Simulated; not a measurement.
# BW4S8F3: reference runs

Reference runs on BW4S8F3: the cell as given.

All numbers are computed with an electronic-structure code; they aren't measurements. Logs are shortened: lines on timing, memory, paths and dates and some standing lists are left out, and cuts for length are marked.

## (1) The cell of the first run

The cell holds a slab with vacuum, 16 atoms: a = 6.316 Å, b = 6.316 Å, c = 23.110 Å, α = 90.00°, β = 90.00°, γ = 120.00°.

## (2) Single point, PBE

File input.yaml:

```yaml
crystal:
  lattice:
    - [6.3160015371, 0.0, 0.0]
    - [-3.1580007687, 5.4698177815, 0.0]
    - [0.0, 0.0, 23.110355307]
  atoms:
    - { symbol: S, position: [0.6666666667, 0.3333333333, 0.3461651668] }
    - { symbol: S, position: [0.6666666667, 0.8333333333, 0.3461651668] }
    - { symbol: S, position: [0.1666666667, 0.3333333333, 0.3461651668] }
    - { symbol: S, position: [0.1666666667, 0.8333333333, 0.3461651668] }
    - { symbol: W, position: [0.3333333333, 0.1666666667, 0.4147048231] }
    - { symbol: W, position: [0.3333333333, 0.6666666667, 0.4147048231] }
    - { symbol: W, position: [0.8333333333, 0.1666666667, 0.4147048231] }
    - { symbol: W, position: [0.8333333333, 0.6666666667, 0.4147048231] }
    - { symbol: S, position: [0.6666666667, 0.3333333333, 0.4816176627] }
    - { symbol: S, position: [0.6666666667, 0.8333333333, 0.4816176627] }
    - { symbol: S, position: [0.1666666667, 0.3333333333, 0.4816176627] }
    - { symbol: S, position: [0.1666666667, 0.8333333333, 0.4816176627] }
    - { symbol: B, position: [0.324632825, 0.7938293071, 0.6019100582] }
    - { symbol: F, position: [0.324632825, 0.7938293071, 0.6590273107] }
    - { symbol: F, position: [0.4826164271, 0.7543387423, 0.5733514319] }
    - { symbol: F, position: [0.1666666667, 0.8333333333, 0.5733514319] }
hamiltonian:
  xc: pbe
  pseudopotentials: { kind: paw }
kpoints:
  mp_grid: { grid: [5, 5, 1] }
scf:
  occupations: { method: fermi_dirac, width: 0.05 }
output:
  forces: true
  eigenvalues: true
  write_density: true
  write_potential: true
  elf: true
  volumetric_format: npy
efield:
  axis: 3
  dipole_correction: true
  ramp_width: 0.04
```

Potentials or basis: built-in PAW.

Command:

```console
$ dft run input.yaml --threads 4 --pin off --max-ram 11264MiB --backend cpu --events-out ev --progress --plain --runs-dir out
```

The program printed:

```text
Warning: RAYON_NUM_THREADS=4 ignored (pool sized by the plan → 4); use --threads N
Engine: dft, aarch64-unknown-linux-gnu
Pseudopotentials: kind: paw
Pseudopotential: S, paw, valence charge 6, recommended cutoff 420 eV (normal), S.paw
Pseudopotential: W, paw, valence charge 14, recommended cutoff 420 eV (normal), W.paw
Pseudopotential: B, paw, valence charge 3, recommended cutoff 420 eV (normal), B.paw
Pseudopotential: F, paw, valence charge 7, recommended cutoff 420 eV (normal), F.paw
Functional definition: PBE
  parameter kappa = 0.804
  parameter beta = 0.06672455060314922
  exchange = pbe_x(kappa = kappa, mu = beta*pi^2/3)
  correlation = pbe_c(beta = beta)
Crystal: 16 atoms, lattice volume = 798.402 Å³
Basis set: ecut = 420 eV, 15593 PW (Γ), exchange–correlation on 90×90×320 points (8 copies of the dense FFT grid, shifted against one another)
Bands: 80, of which v1, the nominal top of the filled ones, is band 64 counted from 1 (63 counted from 0)
Symmetry: 1 space group operations
Space group: P1 (ITA 1), of the structure as read, at distance tolerance 9.3e-5 Å
k-points: 13 of 25 (time reversal used)
Non-local potential: S, projectors of the file, l = 0: 2, l = 1: 2, l = 2: 2
Non-local potential: W, projectors of the file, l = 0: 3, l = 1: 2, l = 2: 2, l = 3: 1
Non-local potential: B, projectors of the file, l = 0: 2, l = 1: 2, l = 2: 1
Non-local potential: F, projectors of the file, l = 0: 2, l = 1: 2, l = 2: 1
PAW form: soft (Blöchl's): semilocal exchange-correlation on the pseudo side does not see the compensation charge
PAW one-centre angular grid: S, 110 points (default); XC on 64 Gauss nodes
PAW one-centre angular grid: W, 590 points (default); XC on 64 Gauss nodes
PAW one-centre angular grid: B, 110 points (default); XC on 64 Gauss nodes
PAW one-centre angular grid: F, 110 points (default); XC on 64 Gauss nodes
Initial density: superposition of atomic densities (neutral atoms: chi_scale 0, normalization atom), corrected by the library's trained network
Initial wavefunctions: pseudopotential atomic-orbital guess
Functional: x = pbe(κ = 0.804, μ = 0.2195149727645171), c = pbe(β = 0.06672455060314922)
SCF iter   1: F=—  HF=-51347.522181 eV  |F-HF|=—  |Δ(HF+E_count)|=         —  Δρ=3.73e-3  dr2=2.58e-1  ethr=1.77e-3  p=0.023 e·Å  D=5.31e-3 V/Å  ΔV_dip=-0.12 eV  dr2_dipole=1.65e-3  V_vac-E_F(+/−)=4.92/5.05 eV  ⟨swp⟩=7.9  Hψ=4871  notcnv=0
efield: sawtooth ramp at fractional position 0.9826 (placed from the atoms, in the widest stretch of the axis that holds none; the zero of the levels goes with the place), width 0.0400; the density the first Hamiltonian is built on has a dipole p = 0.023 e·Å; the dipole correction subtracts the counter field D = 5.31e-3 V/Å, which shifts the + side's vacuum level by -0.12 eV against the − side's; the planar-averaged density in the ramp window peaks in size at 4.5e-5 e/Å³
[... 11 lines left out ...]
WARN: The output density's exchange-correlation potential varies sharply where the density is thin. Do not read a vacuum level from v_tot or v_xc, or from such a field of the output density. On a cell that repeats whose density bears no net charge and no dipole along the vacuum's axis use v_es (v_loc + v_h of the components); under efield.dipole_correction with no amplitude use v_es + v_field, which holds any external_charges[].barrier, or the levels of the report's work_function block, which leave it out; under a non-zero efield.amplitude the vacuum is tilted and has no level; on a cell that repeats and bears such a dipole with no correction it is tilted too, and efield.dipole_correction with no amplitude gives each side of its ramp a level where efield: is served; in a cell that repeats whose density bears a net charge (total_charge, or a fill off its count) it is curved and has none; of a slab under crystal.periodic whose density bears no net charge use v_es, which has a level on each side, short of where the two are joined; of another it falls or rises all the way out and has none; of a slab beside external_charges read slab_vacuum_level instead, which it has where they leave it neutral. The grid or the basis barely resolves most such structure, and the values can differ between equally converged runs; as a rule a tighter scf.convergence.dr2_threshold does not remove it. Where the density itself ripples (under the LDA too) a higher basis.ecutwfc lessens it. The files hold the spikes' plane waves up to the density's cutoff. Files: v_tot_of_output_density and the like, and their columns of v_z.tsv (output.write_potential); v_xc_of_output_density and the like, and their columns of v_comp_z.tsv (output.write_potential_components). Measured: with its Gaussian average of σ = 0.25 Å subtracted twice, the exchange-correlation potential is over 0.1 eV at 685 of the grid points where the equally averaged density (valence and model cores) is under 1e-3 e/Å³, and 0.455 eV at the most among them, at an averaged density of 1.0e-3 e/Å³. The input density's (outcome.potential() and, of a run that writes arrays, v_tot and v_xc) is over 0.1 eV, so measured, at 689 points of its own thin density, 0.456 eV at the most. See output.write_potential in the manual, Limitations
SCF converged after 10 iterations
Free energy (F): -51347.494491 eV
Harris-Foulkes:  -51347.494491 eV  (|F-HF|=5.12e-8)
Internal energy: -51347.494491 eV  (E = F + TS)
E sigma→0 (E₀):  -51347.494491 eV
Fermi energy:    0.653610 eV
Dipole field:    D = 0.031097 V/Å  (p = 0.137210 e·Å, saw-weighted, corrected)
Work function:   Φ+ = 3.9627 eV   Φ− = 4.6814 eV
Levels:          The Fermi level and band energies are counted from a zero that moves with the ramp; work functions are not
--- Per-component energies (eV) ---
  E_band       = -2244.308350
  E_kinetic    = 3342.041018
  E_local      = -91495.622726  (includes V_loc(G=0)·N_el)
  E_nonlocal   = 462.080352
  E_hartree    = 44095.287204
  E_xc         = -2120.512447
  E_vxc        = -2005.468573  (∫ρ·V_xc dr)
  E_paw        = -39734.017429  (= ΣΔE_a)
  E_vpaw       = -742.794827  (= ΣTr[D̂ρ^β])
  E_aug_tail   = 0.006004  (compensation charges beyond the density's cutoff)
  E_efield     = 0.002133  (sawtooth field / dipole correction)
  E_vefield    = 4.888529  (∫n·V_field dr)
  E_ewald      = 34103.241401
  E_smearing   = -0.000000  (= −TS)
  E_closure    = 0.000000  (closes the sum)
  Σ components = -51347.494491   (vs F -51347.494491, Δ=0.00e0)
--- Forces (eV/Å), atoms counted from 1 ---
  atom   1  S     -0.02015016     0.00212840     0.00541201
  atom   2  S      0.00211561    -0.01335393    -0.04762137
  atom   3  S      0.00806326     0.00527389    -0.00189675
  atom   4  S     -0.00342977    -0.00073071    -0.11853179
  atom   5  W      0.01048269    -0.17331953    -0.74539402
  atom   6  W     -0.05652514     0.13870215    -0.69697331
[... 8 lines left out ...]
  atom  15  F     -0.59264739    -0.32961645     1.65585303
  atom  16  F     -0.33716237     0.06290935     3.91676661
  max |Σ_I F_I| component: 6.97e-5 eV/Å
--- Band table (eV; the first three rows and the last of 13) ---
  k-point 0: bands = ["-74.2794", "-74.2652", "-74.2582", "-74.2465", "-38.7726", "-38.7622", "-38.7496", "-38.5847", "-38.5234", "-38.5181", "-38.5083", "-38.4886", "-38.4836", "-38.4809", "-38.3979", "-38.3962", "-27.7974", "-26.8905", "-26.6301", "-15.2922", "-13.6562", "-13.2286", "-13.1308", "-13.1134", "-12.8295", "-12.8230", "-12.8185", "-10.7849", "-9.9400", "-9.6569", "-8.7365", "-7.7990", "-7.0659", "-6.9971", "-6.9574", "-6.8758", "-6.8477", "-6.6284", "-6.4887", "-6.0983", "-5.5988", "-5.5593", "-5.5017", "-4.8863", "-4.7393", "-4.5693", "-3.8400", "-3.8317", "-3.8249", "-3.2577", "-3.2556", "-2.6168", "-2.6045", "-2.3644", "-2.0971", "-1.9871", "-1.9842", "-1.6370", "-1.6264", "-1.6192", "-1.3454", "-1.2867", "-1.0908", "-0.3030", "2.5445", "2.5476", "2.5779", "2.5814", "2.5846", "2.7143", "2.7263", "2.9958", "3.0068", "3.0162", "3.2648", "3.6515", "3.7032", "3.7333", "3.9036", "4.3988"]
  k-point 1: bands = ["-74.2780", "-74.2652", "-74.2593", "-74.2468", "-38.7544", "-38.7342", "-38.7251", "-38.5784", "-38.5250", "-38.5228", "-38.5124", "-38.5022", "-38.4992", "-38.4790", "-38.4331", "-38.4040", "-27.7973", "-26.8905", "-26.6301", "-15.1249", "-13.6009", "-13.4062", "-13.2057", "-13.1231", "-12.9332", "-12.8231", "-12.8116", "-10.7858", "-9.9355", "-9.6556", "-8.7344", "-7.7540", "-6.9807", "-6.8755", "-6.7810", "-6.7291", "-6.7195", "-6.5525", "-6.3323", "-6.0813", "-5.6252", "-5.5933", "-5.3094", "-4.8247", "-4.7038", "-4.5100", "-3.8762", "-3.8408", "-3.7058", "-3.6821", "-3.0950", "-2.9893", "-2.5497", "-2.4571", "-2.4436", "-2.3887", "-2.2402", "-2.0939", "-1.7470", "-1.6987", "-1.4477", "-1.0655", "-0.9723", "-0.4054", "2.2942", "2.4073", "2.4256", "2.4354", "2.4584", "2.5623", "2.6166", "2.8693", "2.9874", "3.0002", "3.4554", "3.6073", "3.6907", "3.7630", "3.9751", "4.1684"]
  k-point 2: bands = ["-74.2753", "-74.2652", "-74.2617", "-74.2472", "-38.7174", "-38.6906", "-38.6387", "-38.5624", "-38.5473", "-38.5444", "-38.5410", "-38.5235", "-38.5205", "-38.5068", "-38.4615", "-38.4220", "-27.7973", "-26.8906", "-26.6301", "-14.6610", "-14.0179", "-13.4205", "-13.2304", "-13.1512", "-13.1377", "-12.8153", "-12.7992", "-10.7864", "-9.9285", "-9.6534", "-8.7331", "-7.6884", "-6.9390", "-6.8688", "-6.6880", "-6.3313", "-6.2805", "-6.0953", "-5.9954", "-5.8577", "-5.7062", "-5.6747", "-4.8792", "-4.6618", "-4.6478", "-4.5283", "-4.3576", "-3.9666", "-3.8777", "-3.7652", "-3.5298", "-3.4409", "-3.3456", "-2.8489", "-2.6014", "-2.3959", "-2.2066", "-2.1178", "-2.0500", "-1.7217", "-1.4481", "-0.9933", "-0.9760", "-0.8456", "1.9195", "2.1127", "2.1392", "2.2100", "2.2220", "2.3009", "2.5881", "3.0218", "3.0308", "3.1293", "3.1440", "3.1720", "3.4972", "3.6866", "4.0368", "4.3559"]
  k-point 12: bands = ["-74.2749", "-74.2684", "-74.2584", "-74.2477", "-38.7202", "-38.6938", "-38.6773", "-38.5677", "-38.5646", "-38.5346", "-38.5234", "-38.5093", "-38.4946", "-38.4870", "-38.4790", "-38.4232", "-27.7966", "-26.8917", "-26.6299", "-14.8086", "-13.6492", "-13.5845", "-13.4625", "-13.0419", "-12.9870", "-12.9614", "-12.6980", "-10.7629", "-9.9596", "-9.6431", "-8.7312", "-7.6624", "-6.9681", "-6.9044", "-6.7081", "-6.3814", "-6.2996", "-6.2553", "-6.0945", "-6.0321", "-5.8931", "-5.1234", "-5.0894", "-4.8595", "-4.6439", "-4.4972", "-4.3052", "-3.8397", "-3.8319", "-3.7337", "-3.5790", "-3.4067", "-2.9346", "-2.7527", "-2.5430", "-2.5195", "-2.4714", "-2.2339", "-1.9218", "-1.5133", "-1.3212", "-1.2222", "-0.7489", "-0.6515", "1.9436", "1.9740", "2.0472", "2.0877", "2.3396", "2.3726", "2.6413", "2.6653", "3.1898", "3.2452", "3.2589", "3.3789", "3.4435", "3.7806", "3.9760", "4.3423"]
```

Run time: 25 s. Hardware: 4 threads of Arm Neoverse V2, shared host; peak memory 1.9 GiB.

What came out:

```yaml
Free_energy: -51347.4945 eV
Largest_force: 3.932 eV/Å
Band_gap_on_the_k_mesh: 2.01 eV, indirect (least direct gap 2.24 eV)
Work_function_of_the_upper_face: 3.96 eV
Work_function_of_the_lower_face: 4.68 eV
Dipole_across_the_slab: 0.137 e·Å
```

Forces in eV/Å, atoms in the order of the input:
```
S   -0.020  0.002  0.005
S    0.002 -0.013 -0.048
S    0.008  0.005 -0.002
S   -0.003 -0.001 -0.119
W    0.010 -0.173 -0.745
W   -0.057  0.139 -0.697
W    0.042 -0.082 -0.736
W    0.109  0.163 -0.810
S    0.005 -0.009  0.685
S    0.800  0.347 -1.033
S   -0.041 -0.063  0.614
S   -0.174  0.039 -3.551
B    0.237 -0.111  0.693
F    0.011  0.024  0.171
F   -0.593 -0.330  1.656
F   -0.337  0.063  3.917
```

Caveat: odd divisions of the mesh miss points on the zone boundary, where band edges often lie, so the gap on the mesh can be too wide; spin-orbit coupling is left out, which moves the levels of the heavy elements.
